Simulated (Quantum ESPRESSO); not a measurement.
# PdRh under changes of volume

One of the cells (14.811 Å³/atom); the others are scaled copies at fixed shape and fractional positions:

```
Pd Rh
1.0
     1.37921    0.79629    4.49525
    -1.37921    0.79629    4.49525
     0.00000   -1.59258    4.49525
Pd Rh
1 1
Direct
  0.00000 0.00000 0.00000
  0.50000 0.50000 0.50000
```

The cell comes from a database or a generator and needn't be the stable form of this composition.

- Program: Quantum ESPRESSO 7.5
- Functional: r2SCAN
- Potentials or basis: SG15 PBE 1.2
- Cutoff: 952 eV
- Density cutoff: 3810 eV
- k mesh: 4 × 4 × 4
- Occupations: fermi-dirac, width 0.05 eV
- Spin: no spin polarisation

```csv
volume (Å³/atom),energy over the lowest point (meV/atom),pressure (GPa)
13.922,?,?
14.218,0.00,-2.4
14.515,8.57,-6.8
14.811,24.93,-10.8
15.107,48.05,-14.2
15.403,77.10,-17.2
15.699,111.33,-19.8
```

Task: What does the run at 13.922 Å³/atom give?

Result: Energy over the lowest point 0.32 meV/atom; pressure 2.7 GPa.

Worked out: A Birch-Murnaghan fit of order 3 (a polynomial in V^(-2/3)) to the other rows has its minimum at 14.08 Å³/atom, just outside them, with B0 = V·E''(V) = 243 GPa and B' = 5.4 at fixed shape and positions, which overstates the stiffness. It gives 0.35 meV/atom at 13.922 Å³/atom, against the run's 0.32, and -dE/dV = 2.8 GPa, against 2.7.

Energies are extrapolated to zero smearing.

Caveats: all runs use coarse meshes; the potentials were made for another functional, which shifts forces and pressure.

Cost: 7 timed runs behind this (r2SCAN single point; inputs of 2 atoms) took 96 s to 1.9 min of wall time each (median 1.9 min), on 2 MPI ranks of Intel Xeon 6975P-C (Granite Rapids). Launch command: `OMP_NUM_THREADS=1 mpirun -n 2 pw.x -nk 2 -in pw.in > pw.out`. The hosts were shared, so the times are rough.
